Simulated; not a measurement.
# CoO (R-3m): further runs

The runs below take CoO through single point, equation of state, with LDA.

All numbers are computed with an electronic-structure code; they aren't measurements. Logs are shortened: lines on timing, memory, paths and dates and some standing lists are left out, and cuts for length are marked.

**1. The crystal as given**

The structure is trigonal, space group R-3m (No. 166). The conventional cell has a = 3.011 Å, b = 3.011 Å, c = 7.320 Å, α = 90.00°, β = 90.00°, γ = 120.00°. Around Co (site symmetry -3m) lie 6 O at 2.12 Å. Around O (site symmetry -3m) lie 6 Co at 2.12 Å.

The cell is a database's computed one.

**2. Single point, LDA, collinear spin, ferromagnetic start, 9.00 Å³/atom (volume scaled by 0.94)**

Input file input.yaml:

```yaml
crystal:
  lattice:
    - [1.4747370529, 0.8514398345, 2.3901185036]
    - [-1.4747370529, 0.8514398345, 2.3901185036]
    - [0.0, -1.702879669, 2.3901185036]
  atoms:
    - { symbol: Co, position: [0.0, 0.0, 0.0], spin: 2.0 }
    - { symbol: O, position: [0.5, 0.5, 0.5] }
hamiltonian:
  xc: lda
  pseudopotentials: { kind: paw }
magnetization:
  spin_polarized: true
kpoints:
  mp_grid: { grid: [11, 11, 11] }
scf:
  occupations: { method: fermi_dirac, width: 0.05 }
output:
  forces: true
  stress: true
  eigenvalues: true
```

Potentials or basis: built-in PAW.

Run with:

```console
dft run input.yaml --threads 2 --pin off --max-ram 5632MiB --backend cpu --events-out ev --progress --plain --runs-dir out
```

The log of the run:

```text
Warning: RAYON_NUM_THREADS=2 ignored (pool sized by the plan → 2); use --threads N
Engine: dft, x86_64-unknown-linux-gnu
Pseudopotentials: kind: paw
Pseudopotential: Co, paw, valence charge 17, recommended cutoff 420 eV (normal), Co.paw
Pseudopotential: O, paw, valence charge 6, recommended cutoff 420 eV (normal), O.paw
Functional definition: SPW92
  exchange = slater_x
  correlation = pw_c
Crystal: 2 atoms, lattice volume = 18.007 Å³
Basis set: ecut = 420 eV, 337 PW (Γ)
Bands: 17, of which v1, the nominal top of the filled ones, is band 12 counted from 1 (11 counted from 0)
Symmetry: 12 space group operations
Space group: R-3m (ITA 166), of the structure as read, at distance tolerance 2.6e-5 Å
Magnetic group: BNS 166.97 (UNI 1327), of the structure as read, at distance tolerance 2.6e-5 Å
k-points: 146 of 1331
Non-local potential: Co, projectors of the file, l = 0: 3, l = 1: 2, l = 2: 3, l = 3: 1
Non-local potential: O, projectors of the file, l = 0: 2, l = 1: 2, l = 2: 1
PAW form: soft (Blöchl's): semilocal exchange-correlation on the pseudo side does not see the compensation charge
PAW frozen core: Co, regenerated for the run's functional, and the local potential with it (the file was generated under x = pbe(κ = 0.804, μ = 0.2195149727645171), c = pbe(β = 0.06672455060314922))
PAW frozen core: O, regenerated for the run's functional, and the local potential with it (the file was generated under x = pbe(κ = 0.804, μ = 0.2195149727645171), c = pbe(β = 0.06672455060314922))
PAW one-centre angular grid: Co, 590 points (default); XC on 64 Gauss nodes
PAW one-centre angular grid: O, 110 points (default); XC on 64 Gauss nodes
Initial density: superposition of atomic densities (chi_scale 0.1, normalization cell, long waves kept (reshape's long-wave potential 0.00 eV rms))
Starting moments: Σ|m| = 2 μB on 1 of 2 sites
Initial wavefunctions: pseudopotential atomic-orbital guess
Functional: x = slater, c = lda
SCF iter   1: F=—  HF=-5615.150186 eV  |F-HF|=—  |Δ(HF+E_count)|=         —  Δρ=1.20e-1 (↑8.66e-2 ↓1.20e-1)  dr2=5.65e0  dr2_m=7.68e-2  M=1.790 μB ∫|m|=1.790 μB  β_m=0.30  ethr=3.10e-3  ⟨swp⟩=5.6  Hψ=21667  notcnv=0
Mixer restart at iter 1: flushing history
preconditioner: auto → none  [metal: Δε(μ)=0.004 eV  Ē_g=13.490 eV  σ=0.050 eV  W_gap=0.02  n_scr=8 (ndim 8)  ℏωp=33.9 eV  f_vac=0.000  D(μ)=5.48/eV (n_scr^D=130)  sad-step TF]
SCF iter   2: F=—  HF=-5615.987728 eV  |F-HF|=—  |Δ(HF+E_count)|=   8.38e-1  Δρ=6.00e-2 (↑6.00e-2 ↓4.74e-2)  dr2=6.93e-1  dr2_m=2.77e-1  M=2.237 μB ∫|m|=2.237 μB  β_m=0.35  ethr=3.10e-3  ⟨swp⟩=3.4  Hψ=11674  notcnv=0  defer=87
SCF iter   3: F=—  HF=-5616.336276 eV  |F-HF|=—  |Δ(HF+E_count)|=   3.49e-1  Δρ=4.98e-2 (↑3.83e-2 ↓4.98e-2)  dr2=6.24e-2  dr2_m=2.74e-1  M=2.423 μB ∫|m|=2.425 μB  β_m=0.68  ethr=3.01e-3  ⟨swp⟩=2.0  Hψ=8612  notcnv=0  defer=89
SCF iter   4: F=—  HF=-5616.383980 eV  |F-HF|=—  |Δ(HF+E_count)|=         —  Δρ=1.26e-2 (↑5.10e-3 ↓1.26e-2)  dr2=2.67e-2  dr2_m=3.93e-3  M=2.340 μB ∫|m|=2.345 μB  β_m=0.68  ethr=2.71e-4  ⟨swp⟩=2.4  Hψ=9961  notcnv=0  defer=93
Mixer restart at iter 4: flushing history
SCF iter   5: F=—  HF=-5616.398630 eV  |F-HF|=—  |Δ(HF+E_count)|=   1.47e-2  Δρ=1.60e-2 (↑1.60e-2 ↓1.39e-2)  dr2=2.27e-2  dr2_m=2.98e-2  M=2.461 μB ∫|m|=2.468 μB  β_m=0.61  ethr=1.16e-4  ⟨swp⟩=2.2  Hψ=9653  notcnv=0  defer=93
SCF iter   6: F=—  HF=-5616.406877 eV  |F-HF|=—  |Δ(HF+E_count)|=   8.25e-3  Δρ=8.03e-3 (↑8.03e-3 ↓5.85e-3)  dr2=2.45e-3  dr2_m=7.45e-3  M=2.440 μB ∫|m|=2.446 μB  β_m=0.80  ethr=9.86e-5  ⟨swp⟩=2.1  Hψ=8744  notcnv=0  defer=93
SCF iter   7: F=—  HF=-5616.414255 eV  |F-HF|=—  |Δ(HF+E_count)|=   7.38e-3  Δρ=1.31e-2 (↑5.17e-3 ↓1.31e-2)  dr2=1.77e-2  dr2_m=1.01e-2  M=2.501 μB ∫|m|=2.509 μB  β_m=0.41  ethr=1.06e-5  ⟨swp⟩=2.0  Hψ=9835  notcnv=0  defer=93  recentre
SCF iter   8: F=—  HF=-5616.410922 eV  |F-HF|=—  |Δ(HF+E_count)|=   3.33e-3  Δρ=3.47e-3 (↑3.47e-3 ↓2.76e-3)  dr2=1.31e-4  dr2_m=1.58e-3  M=2.456 μB ∫|m|=2.463 μB  β_m=0.59  ethr=1.06e-5  ⟨swp⟩=2.0  Hψ=9923  notcnv=0  defer=93
SCF iter   9: F=—  HF=-5616.411135 eV  |F-HF|=—  |Δ(HF+E_count)|=   2.14e-4  Δρ=1.32e-3 (↑9.76e-4 ↓1.32e-3)  dr2=1.38e-4  dr2_m=1.82e-4  M=2.484 μB ∫|m|=2.492 μB  β_m=0.67  ethr=5.68e-7  ⟨swp⟩=2.0  Hψ=10341  notcnv=0  defer=93
SCF iter  10: F=—  HF=-5616.411409 eV  |F-HF|=—  |Δ(HF+E_count)|=   2.74e-4  Δρ=2.49e-4 (↑1.70e-4 ↓2.49e-4)  dr2=1.15e-5  dr2_m=3.95e-6  M=2.479 μB ∫|m|=2.487 μB  β_m=0.84  ethr=5.68e-7  ⟨swp⟩=2.0  Hψ=6954  notcnv=0  defer=93
SCF iter  11: F=—  HF=-5616.411426 eV  |F-HF|=—  |Δ(HF+E_count)|=   1.73e-5  Δρ=2.12e-5 (↑2.12e-5 ↓1.44e-5)  dr2=1.97e-8  dr2_m=4.84e-8  M=2.478 μB ∫|m|=2.486 μB  β_m=0.84  ethr=4.99e-8  ⟨swp⟩=2.0  Hψ=6999  notcnv=0  defer=93
SCF iter  12: F=—  HF=-5616.411427 eV  |F-HF|=—  |Δ(HF+E_count)|=   1.64e-7  Δρ=9.01e-6 (↑1.52e-6 ↓9.01e-6)  dr2=9.84e-9  dr2_m=3.61e-9  M=2.478 μB ∫|m|=2.486 μB  β_m=0.92  ethr=8.56e-11  ⟨swp⟩=2.0  Hψ=8479  notcnv=0  defer=93
SCF iter  13: F=-5616.411427 eV  HF=-5616.411427 eV  |F-HF|=3.01e-10  |Δ(HF+E_count)|=   1.97e-9  Δρ=1.12e-6 (↑9.38e-7 ↓1.12e-6)  dr2=3.80e-10  dr2_m=8.69e-12  M=2.478 μB ∫|m|=2.486 μB  ethr=4.28e-11  ⟨swp⟩=3.1  Hψ=16152  notcnv=0
SCF 1 converged in 13 iterations: F = -5616.411427 eV  dr2 = 3.80e-10
SCF converged after 13 iterations
Magnetization: 2.4782 μB (12.7391 up, 10.2609 down)
Absolute magnetization: 2.4862 μB (∫|ρ↑−ρ↓|, with the PAW one-centre terms)
Spin contamination: 0.0099 ħ² per cell (⟨S²⟩ above its minimum at these occupations)
Per-site moments (μB) at R_I (Å): [(2.11312439812226, 0.8581552468222237), (0.24895719674809175, 0.8581552468222237)]
Free energy (F): -5616.411427 eV
Harris-Foulkes:  -5616.411427 eV  (|F-HF|=3.01e-10)
Internal energy: -5616.376763 eV  (E = F + TS)
E sigma→0 (E₀):  -5616.394095 eV
Entropy (-TS):   -0.034663 eV (-17.332 meV/atom)
Fermi energy:    14.998740 eV
--- Per-component energies (eV) ---
  E_band       = -279.877219
  E_kinetic    = 619.438018
  E_local      = -3332.057952  (includes V_loc(G=0)·N_el)
  E_nonlocal   = 520.499650
  E_hartree    = 1367.680440
  E_xc         = -226.607375
  E_vxc        = -293.261115  (∫ρ·V_xc dr)
  E_paw        = -1602.673061  (= ΣΔE_a)
  E_vpaw       = -529.858579  (= ΣTr[D̂ρ^β])
  E_aug_tail   = 0.002537  (compensation charges beyond the density's cutoff)
  E_ewald      = -2963.174192
  E_core_change = 0.515172  (= ΣΔE_core)
  E_smearing   = -0.034663  (= −TS)
  E_closure    = 0.000000  (closes the sum)
  Σ components = -5616.411427   (vs F -5616.411427, Δ=0.00e0)
--- Forces (eV/Å), atoms counted from 1 ---
  atom   1  Co    -0.00000000     0.00000000    -0.00000000
  atom   2  O      0.00000000     0.00000000     0.00000000
  max |Σ_I F_I| component: 1.58e-30 eV/Å
--- Stress (GPa, compression-positive) ---
      -10.607355       0.000000      -0.000000
        0.000000     -10.607355      -0.000000
       -0.000000      -0.000000     -11.077597
  P = ⅓ Tr σ = -10.7641 GPa (-107.641 kbar)
--- Band table (eV; the first three rows and the last of 292) ---
  k-point 0 ↑: bands = ["-80.7756", "-44.4429", "-44.4429", "-44.4370", "-5.8680", "11.2676", "11.2676", "11.3191", "11.9475", "11.9475", "11.9868", "12.0275", "12.0275", "16.2199", "31.6966", "33.3167", "33.3167"]
  k-point 1 ↑: bands = ["-80.7751", "-44.4469", "-44.4434", "-44.4378", "-5.7680", "10.4756", "10.6372", "10.6787", "12.0284", "12.0503", "12.2336", "12.6858", "12.7002", "16.7719", "30.2103", "33.0449", "33.2192"]
  k-point 2 ↑: bands = ["-80.7740", "-44.4584", "-44.4448", "-44.4396", "-5.4879", "9.1186", "9.8456", "9.8891", "12.2081", "12.2316", "12.5086", "13.5956", "13.6035", "17.9469", "28.0732", "31.9701", "32.1091"]
  k-point 145 ↓: bands = ["-78.2609", "-42.0653", "-42.0174", "-42.0147", "-3.9041", "6.6312", "9.3512", "9.4577", "14.7784", "14.8270", "15.1284", "17.0432", "17.3524", "20.8220", "25.3286", "28.2778", "29.1723"]
```

Wall time 4.4 s (2 threads of Intel Xeon Platinum 8488C (Sapphire Rapids), shared host); peak memory 0.39 GiB.

What came out:

- Free energy: -5616.4114 eV
- Pressure: -10.8 GPa
- Band gap on the k mesh: none (metal or under the smearing width)
- Net moment: 2.48 μB per cell
- Absolute moment: 2.49 μB per cell
- Site moments: Co +2.11; O +0.25 μB

Caveat: the pressure holds a Pulay correction of +1.0 GPa for the finite cutoff; a cell with one magnetic atom can't hold antiferromagnetic order, which such compounds often take; semilocal functionals often make such compounds metallic where correlation or magnetic order opens a gap, which also shifts bond lengths; the PAW data sets come from PBE, with cores solved anew for the run's functional, which leaves a small shift of forces and pressure.

**3. Single point, LDA, collinear spin, ferromagnetic start, 9.20 Å³/atom (volume scaled by 0.96)**

Edit input.yaml of step 2 so:

```diff
@@ -2,5 +2,5 @@
   lattice:
-    - [1.4747370529, 0.8514398345, 2.3901185036]
-    - [-1.4747370529, 0.8514398345, 2.3901185036]
-    - [0.0, -1.702879669, 2.3901185036]
+    - [1.4851228673, 0.8574360872, 2.4069508786]
+    - [-1.4851228673, 0.8574360872, 2.4069508786]
+    - [0.0, -1.7148721745, 2.4069508786]
   atoms:
```

Potentials or basis: built-in PAW.

Run with:

```console
dft run input.yaml --threads 2 --pin off --max-ram 5632MiB --backend cpu --events-out ev --progress --plain --runs-dir out
```

Wall time 5.6 s (2 threads of Intel Xeon Platinum 8488C (Sapphire Rapids), shared host); peak memory 0.39 GiB.

Results (log left out):

```yaml
Free_energy: -5616.3839 eV
Pressure: -12.4 GPa
Band_gap_on_the_k_mesh: none (metal or under the smearing width)
Net_moment: 2.70 μB per cell
Absolute_moment: 2.71 μB per cell
Site_moments: Co +2.28; O +0.30 μB
```

Caveat: the pressure holds a Pulay correction of +1.0 GPa for the finite cutoff; a cell with one magnetic atom can't hold antiferromagnetic order, which such compounds often take; semilocal functionals often make such compounds metallic where correlation or magnetic order opens a gap, which also shifts bond lengths; the PAW data sets come from PBE, with cores solved anew for the run's functional, which leaves a small shift of forces and pressure.

**4. Single point, LDA, collinear spin, ferromagnetic start, 9.39 Å³/atom (volume scaled by 0.98)**

Edit input.yaml of step 3 so:

```diff
@@ -2,5 +2,5 @@
   lattice:
-    - [1.4851228673, 0.8574360872, 2.4069508786]
-    - [-1.4851228673, 0.8574360872, 2.4069508786]
-    - [0.0, -1.7148721745, 2.4069508786]
+    - [1.4953654176, 0.8633496264, 2.4235510644]
+    - [-1.4953654176, 0.8633496264, 2.4235510644]
+    - [0.0, -1.7266992528, 2.4235510644]
   atoms:
```

Run with:

```console
dft run input.yaml --threads 2 --pin off --max-ram 5632MiB --backend cpu --events-out ev --progress --plain --runs-dir out
```

Run time: 5 s. Hardware: 2 threads of Intel Xeon Platinum 8488C (Sapphire Rapids), shared host; peak memory 0.39 GiB.

Results (log left out):

| Item | Value |
| --- | --- |
| Free energy | -5616.3511 eV |
| Pressure | -15.1 GPa |
| Band gap on the k mesh | none (metal or under the smearing width) |
| Net moment | 2.80 μB per cell |
| Absolute moment | 2.81 μB per cell |
| Site moments | Co +2.36; O +0.32 μB |

Caveat: the pressure holds a Pulay correction of +1.0 GPa for the finite cutoff; a cell with one magnetic atom can't hold antiferromagnetic order, which such compounds often take; semilocal functionals often make such compounds metallic where correlation or magnetic order opens a gap, which also shifts bond lengths; the PAW data sets come from PBE, with cores solved anew for the run's functional, which leaves a small shift of forces and pressure.

**5. Single point, LDA, collinear spin, ferromagnetic start, 9.58 Å³/atom**

Edit input.yaml of step 4 so:

```diff
@@ -2,5 +2,5 @@
   lattice:
-    - [1.4953654176, 0.8633496264, 2.4235510644]
-    - [-1.4953654176, 0.8633496264, 2.4235510644]
-    - [0.0, -1.7266992528, 2.4235510644]
+    - [1.5054695445, 0.8691832468, 2.4399269062]
+    - [-1.5054695445, 0.8691832468, 2.4399269062]
+    - [0.0, -1.7383664936, 2.4399269062]
   atoms:
```

Run with:

```console
dft run input.yaml --threads 2 --pin off --max-ram 5632MiB --backend cpu --events-out ev --progress --plain --runs-dir out
```

Wall time 4.9 s (2 threads of Intel Xeon Platinum 8488C (Sapphire Rapids), shared host); peak memory 0.39 GiB.

The run converged. Its results:

* Free energy: -5616.3118 eV
* Pressure: -17.8 GPa
* Band gap on the k mesh: none (metal or under the smearing width)
* Net moment: 2.85 μB per cell
* Absolute moment: 2.86 μB per cell
* Site moments: Co +2.40; O +0.33 μB

Caveat: the pressure holds a Pulay correction of +1.0 GPa for the finite cutoff; a cell with one magnetic atom can't hold antiferromagnetic order, which such compounds often take; semilocal functionals often make such compounds metallic where correlation or magnetic order opens a gap, which also shifts bond lengths; the PAW data sets come from PBE, with cores solved anew for the run's functional, which leaves a small shift of forces and pressure.

**6. Single point, LDA, collinear spin, ferromagnetic start, 9.77 Å³/atom (volume scaled by 1.02)**

Edit input.yaml of step 5 so:

```diff
@@ -2,5 +2,5 @@
   lattice:
-    - [1.5054695445, 0.8691832468, 2.4399269062]
-    - [-1.5054695445, 0.8691832468, 2.4399269062]
-    - [0.0, -1.7383664936, 2.4399269062]
+    - [1.515439832, 0.874939595, 2.4560858334]
+    - [-1.515439832, 0.874939595, 2.4560858334]
+    - [0.0, -1.74987919, 2.4560858334]
   atoms:
@@ -21 +21,5 @@
   eigenvalues: true
+  write_density: true
+  write_potential: true
+  elf: true
+  volumetric_format: npy
```

Potentials or basis: built-in PAW.

Run with:

```console
dft run input.yaml --threads 2 --pin off --max-ram 5632MiB --backend cpu --events-out ev --progress --plain --runs-dir out
```

Run time: 5.4 s. Hardware: 2 threads of Intel Xeon Platinum 8488C (Sapphire Rapids), shared host; peak memory 0.4 GiB.

Results (log left out):

```
Free energy            : -5616.2662 eV
Pressure               : -20.3 GPa
Band gap on the k mesh : none (metal or under the smearing width)
Net moment             : 2.91 μB per cell
Absolute moment        : 2.92 μB per cell
Site moments           : Co +2.44; O +0.35 μB
```

Caveat: the pressure holds a Pulay correction of +1.0 GPa for the finite cutoff; a cell with one magnetic atom can't hold antiferromagnetic order, which such compounds often take; semilocal functionals often make such compounds metallic where correlation or magnetic order opens a gap, which also shifts bond lengths; the PAW data sets come from PBE, with cores solved anew for the run's functional, which leaves a small shift of forces and pressure.

**7. Single point, LDA, collinear spin, ferromagnetic start, 9.96 Å³/atom (volume scaled by 1.04)**

Edit input.yaml of step 6 so:

```diff
@@ -2,5 +2,5 @@
   lattice:
-    - [1.515439832, 0.874939595, 2.4560858334]
-    - [-1.515439832, 0.874939595, 2.4560858334]
-    - [0.0, -1.74987919, 2.4560858334]
+    - [1.5252806262, 0.8806211801, 2.4720348897]
+    - [-1.5252806262, 0.8806211801, 2.4720348897]
+    - [0.0, -1.7612423603, 2.4720348897]
   atoms:
```

Run with:

```console
dft run input.yaml --threads 2 --pin off --max-ram 5632MiB --backend cpu --events-out ev --progress --plain --runs-dir out
```

Run time: 5.2 s. Hardware: 2 threads of Intel Xeon Platinum 8488C (Sapphire Rapids), shared host; peak memory 0.41 GiB.

It converged, with:

| Quantity | Value |
| --- | --- |
| Free energy | -5616.2149 eV |
| Pressure | -22.5 GPa |
| Band gap on the k mesh | none (metal or under the smearing width) |
| Net moment | 2.95 μB per cell |
| Absolute moment | 2.96 μB per cell |
| Site moments | Co +2.48; O +0.36 μB |

Caveat: the pressure holds a Pulay correction of +1.0 GPa for the finite cutoff; a cell with one magnetic atom can't hold antiferromagnetic order, which such compounds often take; semilocal functionals often make such compounds metallic where correlation or magnetic order opens a gap, which also shifts bond lengths; the PAW data sets come from PBE, with cores solved anew for the run's functional, which leaves a small shift of forces and pressure.

**8. Single point, LDA, collinear spin, ferromagnetic start, 10.15 Å³/atom (volume scaled by 1.06)**

Input file input.yaml:

```yaml
crystal:
  lattice:
    - [1.5349960513, 0.8862303835, 2.4877807593]
    - [-1.5349960513, 0.8862303835, 2.4877807593]
    - [0.0, -1.7724607669, 2.4877807593]
  atoms:
    - { symbol: Co, position: [0.0, 0.0, 0.0], spin: 2.0 }
    - { symbol: O, position: [0.5, 0.5, 0.5] }
hamiltonian:
  xc: lda
  pseudopotentials: { kind: paw }
magnetization:
  spin_polarized: true
kpoints:
  mp_grid: { grid: [11, 11, 11] }
scf:
  occupations: { method: fermi_dirac, width: 0.05 }
output:
  forces: true
  stress: true
  eigenvalues: true
```

Run with:

```console
dft run input.yaml --threads 2 --pin off --max-ram 5632MiB --backend cpu --events-out ev --progress --plain --runs-dir out
```

Wall time 4.9 s (2 threads of Intel Xeon Platinum 8488C (Sapphire Rapids), shared host); peak memory 0.39 GiB.

The run converged. Its results:

* Free energy: -5616.1585 eV
* Pressure: -24.7 GPa
* Band gap on the k mesh: none (metal or under the smearing width)
* Net moment: 2.98 μB per cell
* Absolute moment: 2.99 μB per cell
* Site moments: Co +2.50; O +0.36 μB

Caveat: the pressure holds a Pulay correction of +0.9 GPa for the finite cutoff; a cell with one magnetic atom can't hold antiferromagnetic order, which such compounds often take; semilocal functionals often make such compounds metallic where correlation or magnetic order opens a gap, which also shifts bond lengths; the PAW data sets come from PBE, with cores solved anew for the run's functional, which leaves a small shift of forces and pressure.

**9. Equation of state, LDA, collinear spin, ferromagnetic start**

Potentials or basis: built-in PAW.

No new run: the results of the series are fitted here.

Results:

```
Equilibrium volume                        : 8.24 Å³/atom (rough: see the caveat)
Bulk modulus at fixed shape and positions : 100 GPa (rough)
```

Energy against volume, from the lowest point:
```tsv
volume (Å³/atom)	energy (meV/atom)
9.003	0.00
9.195	13.78
9.387	30.15
9.578	49.83
9.770	72.61
9.961	98.26
10.153	126.45
```

Caveat: the fit is doubtful: noisy points or a state that changes with volume; the minimum lies near or beyond the end of the volumes run; the cell was scaled at fixed shape and fractional positions, which overstates the stiffness of a crystal with free parameters, most of all of layers and chains.
